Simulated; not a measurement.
# Gradients around a point defect in MoS2 with oxygen replacing S

Defect: oxygen replacing S, neutral cell, 54 atoms; a supercell of MoS2 (space group P6_3/mmc) built from a COD entry, with the ions relaxed around the defect (PBE).

Space group P3m1 (No. 156); a = 9.4200, c = 12.5300 Å, γ = 120.00°.

```
site  Wyckoff  site symmetry       x       y       z
 Mo1       1a            3m.  0.0000  0.0000  0.2495
 Mo2       6e              1  0.0000  0.3333  0.2500
 Mo6       1b            3m.  0.3333  0.6667  0.2500
 Mo8       1c            3m.  0.6667  0.3333  0.2499
Mo10       3d            .m.  0.1072  0.8928  0.7508
Mo12       3d            .m.  0.1117  0.5558  0.7470
Mo14       3d            .m.  0.4436  0.2218  0.7484
   O       1a            3m.  0.0000  0.0000  0.6630
 S20       6e              1  0.0004  0.3288  0.6230
 S24       1b            3m.  0.3333  0.6667  0.6212
 S26       1c            3m.  0.6667  0.3333  0.6230
 S28       3d            .m.  0.1113  0.8887  0.1243
 S30       3d            .m.  0.1111  0.5556  0.1244
 S32       3d            .m.  0.4444  0.2222  0.1244
 S37       1a            3m.  0.0000  0.0000  0.8829
 S38       6e              1  0.0017  0.3340  0.8733
 S42       1b            3m.  0.3333  0.6667  0.8723
 S44       1c            3m.  0.6667  0.3333  0.8738
 S46       3d            .m.  0.1108  0.8892  0.3754
 S48       3d            .m.  0.1111  0.5555  0.3755
 S50       3d            .m.  0.4443  0.2222  0.3755
```

One atom of each set is listed.

All values are calculated (DFT, PBE, plane waves and PAW (field gradients read without the response of the frozen cores, which leaves them typically 4 to 6 % off), scalar-relativistic, 420 eV cutoff, Γ-centred 3×3×2 k-points, Fermi–Dirac smearing 0.01 eV), not measured.

C_Q = eQV_zz/h, which is 24.18 MHz for Q = 1 b and V_zz = 10²¹ V/m²; η = (V_xx − V_yy)/V_zz.

Moments used: Q(17O) = -25.58 mb; Q(95Mo) = -22.00 mb; Q(33S) = -69.40 mb.

Task: What gradients do the nuclei at and around the defect feel?

Result: The run is not spin-polarised.

| site | atoms alike | distance (Å) | to the next image (Å) | V_zz (10²¹ V/m²) | η | C_Q (MHz) |
| --- | --- | --- | --- | --- | --- | --- |
| O | 1 | 0.00 | 9.42 | -5.37 | 0.00 | 3.32 |
| Mo10 | 3 | 2.07 | 8.03 | -6.78 | 0.08 | 3.61 |
| S37 | 1 | 2.76 | 9.77 | -5.44 | 0.00 | 9.14 |
| S20 | 6 | 3.14 | 6.34 | -4.81 | 0.26 | 8.08 |
| Mo14 | 3 | 3.77 | 6.63 | -7.27 | 0.05 | 3.87 |
| S46 | 3 | 4.03 | 8.69 | -5.23 | 0.00 | 8.77 |
| Mo8 | 1 | 7.51 | 7.51 | -7.18 | 0.00 | 3.82 |
| S30 | 3 | 7.51 | 7.51 | -5.12 | 0.01 | 8.59 |

The nearest sites are listed, then the nearest (where missing) and the farthest of each element: 8 of 21 sites, with |V_zz| up to 7.26 on the others.

In the pure host the sites of Mo and S aren't cubic and carry a gradient already, which isn't given here, so their values aren't the defect's effect alone.

The impurity has 3 Mo at 2.07 Å. It stands 0.5 Å off the host's site.

The defect repeats with the cell of 54 atoms, so it feels its images. Mo8 and S30 lie about as near to a second image as to the first, so V_zz and η there (zeros too) aren't those beside a lone defect. The relaxation keeps the site symmetry 3m of the start, so the impurity can move only along its axis; a start off the site could end lower. Without spin–orbit coupling (the program notes it for Mo) the gradients can shift by some per cent, and by up to a factor of two as the program warns.

Time and hardware: the run behind this (54 atoms in its input) took 4.1 min of wall time on 4 threads of Intel Xeon Platinum 8488C (Sapphire Rapids), with a peak memory of 6 GiB. Launch command: `dft run input.yaml --threads 4 --pin off --max-ram 8192MiB --backend cpu --events-out ev --progress --plain --runs-dir out`. The machine was shared, and the program was a development build.
